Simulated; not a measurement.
# Trial inputs on InCl

All trials start from this input:

```yaml
crystal:
  lattice:
    - [2.1634359869, -6.1076366535, 0.0]
    - [2.1634359869, 6.1076366535, 0.0]
    - [0.0, 0.0, 4.43369647]
  atoms:
    - { symbol: In, position: [0.39030126, 0.60969874, 0.75] }
    - { symbol: In, position: [0.60969874, 0.39030126, 0.25] }
    - { symbol: Cl, position: [0.8404269, 0.1595731, 0.25] }
    - { symbol: Cl, position: [0.1595731, 0.8404269, 0.75] }
basis:
  ecutwfc: 420
kpoints:
  mp_grid: { grid: [4, 4, 4] }
hamiltonian:
  xc: pbe
scf:
  occupations: { method: gaussian, width: 0.1 }
output:
  forces: true
  stress: true
  eigenvalues: true
```

Command:

```bash
dft run input.yaml --threads 1 --pin off --max-ram 1331MiB --backend cpu --events-out ev --progress --plain --runs-dir out
```

The run converges in 6 SCF iterations on 21 irreducible k-points: pressure 1.11 GPa, largest force 0.127 eV/Å, gap on the sampled k-points 1.41 eV.

The inputs are trials, many of them unsound on purpose. Their numbers show the effect of the settings and aren't properties of the material. Each trial's input is given as a difference from the reference's; energies are extrapolated to zero smearing where there is one, and pressure is positive in compression. Charged cells sit in a uniform background, and their pressures hang on that convention.

Trial 1 (volume scaled):

```diff
 crystal:
   lattice:
-    - [2.1634359869, -6.1076366535, 0.0]
-    - [2.1634359869, 6.1076366535, 0.0]
-    - [0.0, 0.0, 4.43369647]
+    - [2.0541649018, -5.7991514067, 0.0]
+    - [2.0541649018, 5.7991514067, 0.0]
+    - [0.0, 0.0, 4.2097587953]
 basis:
-  ecutwfc: 420
+  ecutwfc: 200
 scf:
+  n_extra_bands: 12
```

The run converges in 7 SCF iterations on 21 irreducible k-points: energy 4.21 eV per atom above the reference, pressure 7.58 GPa (unreliable at so low a cutoff), largest force 0.818 eV/Å (unreliable too), gap on the sampled k-points 1.02 eV. It warns that the cutoff lies under the recommended one, 420 eV for these potentials.

Trial 2:

```diff
 hamiltonian:
-  xc: pbe
+  xc: rpbe
```

The run converges in 7 SCF iterations on 21 irreducible k-points: pressure 2.95 GPa, largest force 0.161 eV/Å, gap on the sampled k-points 1.51 eV. Forces of RPBE on these PAW sets can be off by 10 %.

Trial 3:

```diff
+total_charge: 0.1
```

The run converges in 6 SCF iterations on 21 irreducible k-points: pressure 0.56 GPa (with the neutralising background of the charged cell), largest force 0.115 eV/Å, no gap.

Trial 4:

```diff
 crystal:
+  symmetry: { detect: true }
 kpoints:
-  mp_grid: { grid: [4, 4, 4] }
+  mp_grid: { kspacing: 1.4 }
```

The run converges in 6 SCF iterations on 6 irreducible k-points: energy 16.9 meV per atom above the reference, pressure 1.24 GPa, largest force 0.148 eV/Å, gap on the sampled k-points 1.67 eV.

Trial 5:

```diff
-basis:
-  ecutwfc: 420
+basis: {}
```

The run converges in 6 SCF iterations on 21 irreducible k-points: the reference's energy to 0.01 meV per atom, pressure 1.11 GPa, largest force 0.127 eV/Å, gap on the sampled k-points 1.41 eV.

Trial 6 (volume scaled):

```diff
 crystal:
   lattice:
-    - [2.1634359869, -6.1076366535, 0.0]
-    - [2.1634359869, 6.1076366535, 0.0]
-    - [0.0, 0.0, 4.43369647]
+    - [2.0653031167, -5.8305959097, 0.0]
+    - [2.0653031167, 5.8305959097, 0.0]
+    - [0.0, 0.0, 4.2325851994]
 hamiltonian:
-  xc: pbe
+  xc: revpbe
```

The run converges in 6 SCF iterations on 21 irreducible k-points: pressure 7.77 GPa, largest force 0.568 eV/Å, gap on the sampled k-points 0.88 eV. Forces of revPBE on these PAW sets can be off by 10 %.

Trial 7:

```diff
 hamiltonian:
-  xc: pbe
+  xc: pbesol
+  hubbard: { sites: [{ species: In, l: d, u: 8.3, j: 0.63 }] }
```

The run converges in 8 SCF iterations on 21 irreducible k-points: pressure -1.05 GPa, largest force 0.087 eV/Å, gap on the sampled k-points 1.31 eV. Under a U the state reached may not be the lowest.

Trial 8:

```diff
 basis:
+  ecutrho_ratio: -4
 kpoints:
-  mp_grid: { grid: [4, 4, 4] }
+  mp_grid: { grid: [2, 4, 4] }
 hamiltonian:
-  xc: pbe
+  xc: pbesol
 scf:
+  max_iter: 56
 output:
-  stress: true
+  stress: false
```

The program refuses the input:

```text
Error: YAML parse error: error: line 13 column 18: invalid u32
```

Next try, with these keys changed back:

```diff
 basis:
-  ecutrho_ratio: -4
```

The run converges in 7 SCF iterations on 18 irreducible k-points: largest force 0.069 eV/Å, gap on the sampled k-points 1.51 eV. It warns that the mesh lowers the symmetry.

Wall times with 4 atoms in the input, where recorded: PBEsol single point, 3.8 s; revPBE single point, 4.2 s; PBE single point (5 runs), 1.8 to 5.9 s each; RPBE single point, 5.8 s; PBEsol+U single point, 8.6 s. They ran on one thread (processor not recorded). This isn't a like-for-like benchmark. The program was a development build.
